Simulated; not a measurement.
# Re: frozen-core PAW against all-electron methods

```
CELL_PARAMETERS angstrom
2.76534 0.00000 0.00000
-1.38267 2.39485 0.00000
0.00000 0.00000 4.47358
ATOMIC_POSITIONS crystal
Re 0.33333 0.66667 0.25000
Re 0.66667 0.33333 0.75000
```

Atom numbers follow the list: Re1, Re2.

The cell is the one relaxed in the Materials Project (mp-8), not relaxed further here; entries there can be hypothetical.

Spin–orbit coupling is left out, though it moves levels of the heavy atoms by tenths of an eV or more.

All numbers are computed: DFT, r2SCAN, PAW with the program's default frozen-core files, scalar-relativistic; DFT, r2SCAN, all-electron PAW with datasets made for the crystal, scalar-relativistic; DFT, r2SCAN, all-electron LAPW, scalar-relativistic.

For PAW: a Γ-centred 14×14×8 k mesh, Fermi–Dirac smearing of 0.08 eV, cutoff 500 eV, no spin polarisation; the PAW files were made with PBE, and the program remakes their frozen cores for this functional. The crystal-made all-electron datasets (AE datasets) take a cutoff of 280 eV at this cell. LAPW targets a basis error of 1 meV/atom. The runs share mesh, smearing and spin set-up. Plane-wave (PAW) pressures include the program's estimate of the Pulay term.

Stress and pressure are positive in compression.

No spin–orbit coupling: at heavy atoms the gradients can be off by tens of per cent for that reason.

In a metal, gradients converge slowly with the k mesh: the values move by tens of per cent from one mesh to another, at times in sign, so only the comparison on one mesh counts.

Levels count from the Fermi level.

| quantity | PAW | AE datasets | LAPW |
| --- | --- | --- | --- |
| pressure (GPa) | -2.88 | -2.86 | -2.85 |
| stress xx (GPa) | -3.01 | -3.00 | -2.98 |
| stress zz (GPa) | -2.62 | -2.59 | -2.58 |
| highest filled level at L (eV) | -4.235 | -4.233 | -4.233 |
| lowest empty level at L (eV) | 0.456 | 0.457 | 0.457 |
| highest filled level at M (eV) | -0.614 | -0.615 | -0.615 |
| lowest empty level at M (eV) | 4.145 | 4.144 | 4.144 |
| highest filled level at A (eV) | -1.708 | -1.707 | -1.707 |
| lowest empty level at A (eV) | 2.680 | 2.680 | 2.680 |
| field gradient Vzz at Re1 (10²¹ V/m²) | ? | ? | – |

Q: Give the missing entry: row "field gradient Vzz at Re1 (10²¹ V/m²)", column "AE datasets".

A: -6.51.

Q: Give the missing entry: row "field gradient Vzz at Re1 (10²¹ V/m²)", column "PAW".

A: -6.67.

Time and hardware: 3 timed runs behind this (inputs of 2 atoms) took 69 s to 3.7 min of wall time each, on one thread (processor not recorded). Launch command: `dft run input.yaml --threads 1 --pin off --max-ram 2048MiB --backend cpu --events-out ev --progress --plain --runs-dir out`. The program was a development build.
